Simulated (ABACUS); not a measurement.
Runs of ABACUS 3.10.1 on ScB2. The structure is hexagonal, space group P6/mmm (No. 191). Conventional cell: a = 3.150 Å, b = 3.150 Å, c = 3.520 Å, α = 90.00°, β = 90.00°, γ = 120.00°. Around Sc (site symmetry 6/mmm) lie 12 B at 2.53 Å. B (site symmetry -6m2) is surrounded by 3 B at 1.82 Å. 

| task | potentials or basis | cell | gap on the mesh (eV) | pressure (GPa) | V0 of scaled cells (Å³/atom) | B0 (GPa) |
| --- | --- | --- | --- | --- | --- | --- |
| single point | PseudoDojo NC SR 0.4.1 PBE standard, TZDP LCAO (the cutoffs set its grid) | as given | none | -0.7 | - | - |
| equation of state | PseudoDojo NC SR 0.4.1 PBE standard, TZDP LCAO (the cutoffs set its grid) | as given | - | - | 10.04 | 192 |
| single point | PseudoDojo NC SR 0.4.1 PBE standard, DZP LCAO (the cutoffs set its grid) | as given | none | -0.3 | - | - |
| equation of state | PseudoDojo NC SR 0.4.1 PBE standard, DZP LCAO (the cutoffs set its grid) | as given | - | - | (a) | 192 |
| single point | PseudoDojo NC SR 0.4.1 PBE standard, DZP LCAO (the cutoffs set its grid) | atoms moved at random, drawn with an rms of 0.05 Å | none | 1.4 | - | - |

Alike in all rows: level PBE; no spin polarisation; k mesh 10 × 10 × 8; cutoff (eV) 1361; smearing fermi-dirac 0.05 eV.

Task: Estimate the missing entries.

Result: (a) 10.07.

Caveats: the atomic orbitals were generated for these runs and aren't a published set; the basis of atomic orbitals isn't converged, which shifts pressures, moduli and gaps; the cell was scaled at fixed shape and fractional positions, which overstates the stiffness of a crystal with free parameters, most of all of layers and chains (some runs).

A gap of «none» marks a metal or a gap under the smearing width.

Wall times with 3 atoms in the input: PBE single point (3 runs), 10 to 24 s each; PBE equation of state (2 runs), 73 s to 2.6 min each. They ran on 4 MPI ranks of Intel Xeon at 2.8 GHz (Skylake/Cascade Lake). Launch command: `OMP_NUM_THREADS=1 mpirun -np 4 abacus > log`. Each time covers all that its run computed. The hosts were shared with other jobs, which can slow a run.
